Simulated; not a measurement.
Write the native input for the program that does the following.

| Quantity | Value |
| --- | --- |
| Task | band structure |
| Functional | r2SCAN |
| Potentials or basis | built-in PAW |
| Cutoff | 500 eV (not typed: the program's choice for these potentials) |
| k mesh | 9 × 9 × 9 |
| Occupations | fermi-dirac, width 0.05 eV |
| Spin | no spin polarisation |
| Path | [["G", "X", "Y", "S", "G", "Z", "S1", "N", "P", "Y1", "Z"], ["X", "P"]] |
| Points for each segment of the path | 14 |

Crystal: LaSi3Ir.

```xyz
5
Lattice="-2.1390 2.1390 4.9150 2.1390 -2.1390 4.9150 2.1390 2.1390 -4.9150" Properties=species:S:1:pos:R:3 pbc="T T T"
Ir    0.0000    0.0000    6.4416
La    0.0000    0.0000    0.0000
Si    0.0000    0.0000    4.0421
Si    2.1390    0.0000    2.5705
Si    0.0000    2.1390    2.5705
```

One way to write it, as run:

input.yaml

```yaml
crystal:
  lattice:
    - [-2.139, 2.139, 4.915]
    - [2.139, -2.139, 4.915]
    - [2.139, 2.139, -4.915]
  atoms:
    - { symbol: Ir, position: [0.6553, 0.6553, 0.0] }
    - { symbol: La, position: [0.0, 0.0, 0.0] }
    - { symbol: Si, position: [0.4112, 0.4112, 0.0] }
    - { symbol: Si, position: [0.2615, 0.7615, 0.5] }
    - { symbol: Si, position: [0.7615, 0.2615, 0.5] }
hamiltonian:
  xc: r2scan
  pseudopotentials: { kind: paw }
kpoints:
  mp_grid: { grid: [9, 9, 9] }
  band_path:
    path:
      - [[0.0, 0.0, 0.0], [0.5, -0.5, 0.0], [0.5, -0.5, 0.0946988116], [0.2973494058, -0.2973494058, 0.2973494058], [0.0, 0.0, 0.0], [0.5, 0.5, -0.5], [0.7026505942, 0.2973494058, -0.2973494058], [0.5, 0.0, 0.0], [0.75, -0.25, -0.25], [0.9053011884, 0.0946988116, -0.5], [0.5, 0.5, -0.5]]
      - [[0.5, -0.5, 0.0], [0.75, -0.25, -0.25]]
    npoints: 14
scf:
  occupations: { method: fermi_dirac, width: 0.05 }
  n_extra_bands: 12
output:
  forces: true
  stress: true
  eigenvalues: true
  fatbands: true
```

Potentials or basis: built-in PAW.

Launch:

```bash
$ dft run input.yaml --threads 2 --pin off --max-ram 5632MiB --backend cpu --events-out ev --progress --plain --runs-dir out
```

It gave:

```
Pressure               : 1.2 GPa
Largest force          : 0.294 eV/Å
Band gap on the k mesh : none (metal or under the smearing width)
```

Caveat: the magnetic or orbital state may not be the lowest; spin-orbit coupling is left out, which moves the levels of the heavy elements; the PAW data sets come from PBE, with cores solved anew for the run's functional, which leaves a small shift of forces and pressure.

Wall time 66 s on 2 threads of Arm Neoverse V1, with other jobs on the host, peak memory 0.82 GiB.
